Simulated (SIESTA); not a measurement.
Input of a SIESTA 5.4.2 run:

PbClF.fdf

```
SystemName                      Matlockite
SystemLabel                     PbClF
NumberOfSpecies                 3
NumberOfAtoms                   6
%block ChemicalSpeciesLabel
  1  82 Pb
  2  17 Cl
  3   9 F
%endblock ChemicalSpeciesLabel

LatticeConstant                 1.0 Ang
%block LatticeVectors
     4.1060000000     0.0000000000     0.0000000000
     0.0000000000     4.1060000000     0.0000000000
     0.0000000000     0.0000000000     7.2300000000
%endblock LatticeVectors
AtomicCoordinatesFormat         Fractional
%block AtomicCoordinatesAndAtomicSpecies
     0.5000000000     0.0000000000     0.8000000000  1  Pb
     0.0000000000     0.5000000000     0.2000000000  1  Pb
     0.5000000000     0.0000000000     0.3500000000  2  Cl
     0.0000000000     0.5000000000     0.6500000000  2  Cl
     0.5000000000     0.5000000000     0.0000000000  3  F
     0.0000000000     0.0000000000     0.0000000000  3  F
%endblock AtomicCoordinatesAndAtomicSpecies

%block kgrid.MonkhorstPack
    7   0   0  0.0
    0   7   0  0.0
    0   0   4  0.0
%endblock kgrid.MonkhorstPack
XC.Functional                   GGA
XC.Authors                      PBEsol
PAO.BasisSize                   DZP
PAO.EnergyShift                 0.003 Ry
Mesh.Cutoff                     800 Ry
OccupationFunction              FD
ElectronicTemperature           0.05 eV
MaxSCFIterations                120
SCF.MustConverge                false
SCF.Mixer.Method                Pulay
SCF.Mixer.Weight                0.25
SCF.Mixer.History               8
SCF.DM.Tolerance                5.0e-05
SCF.H.Tolerance                 1.0e-03 eV
WriteForces                     true
Charge.Mulliken                 end
BandLinesScale                  ReciprocalLatticeVectors
%block BandLines
    1    0.000000   0.000000   0.000000  \Gamma
    9    0.000000   0.500000   0.000000  X
    9    0.500000   0.500000   0.000000  M
   13    0.000000   0.000000   0.000000  \Gamma
    5    0.000000   0.000000   0.500000  Z
    9    0.000000   0.500000   0.500000  R
    9    0.500000   0.500000   0.500000  A
   13    0.000000   0.000000   0.500000  Z
    1    0.000000   0.500000   0.000000  X
    5    0.000000   0.500000   0.500000  R
    1    0.500000   0.500000   0.000000  M
    5    0.500000   0.500000   0.500000  A
%endblock BandLines
%block PAO.Basis
  Pb 4
  n=6 0 2
    6.155 0.000
  n=6 1 2
    8.826 0.000
  n=5 2 2
    4.164 0.000
  n=6 2 1
    8.826
%endblock PAO.Basis
```

Potentials or basis: PseudoDojo 0.4 standard (PBEsol files), DZP (energy shift 0.003 Ry; two zetas on semicore shells).

Run with:

```console
$ siesta PbClF.fdf > PbClF.out 2>&1
```

Problem. What does it give for the band gap along the path?

Solution. 3.16 eV, direct.

Problem. What does it give for the pressure?

Solution. -0.3 GPa.

Forces on the atoms (eV/Å):
```
Pb   0.000  0.000 -0.435
Pb   0.000  0.000  0.435
Cl   0.000  0.000  0.020
Cl   0.000  0.000 -0.020
F    0.000  0.000  0.000
F    0.000  0.000  0.000
```

Caveat: spin-orbit coupling is left out, which as a rule narrows the gap of such compounds by several tenths of an eV; the basis of atomic orbitals isn't converged, which shifts pressures, moduli and gaps. PBEsol gaps usually lie below the measured ones, often by a third to a half.

The PBEsol band structure behind this (6 atoms in its input) took 1.7 min (wall time) on one thread of Arm Neoverse V2. The host was shared, so the time is rough.
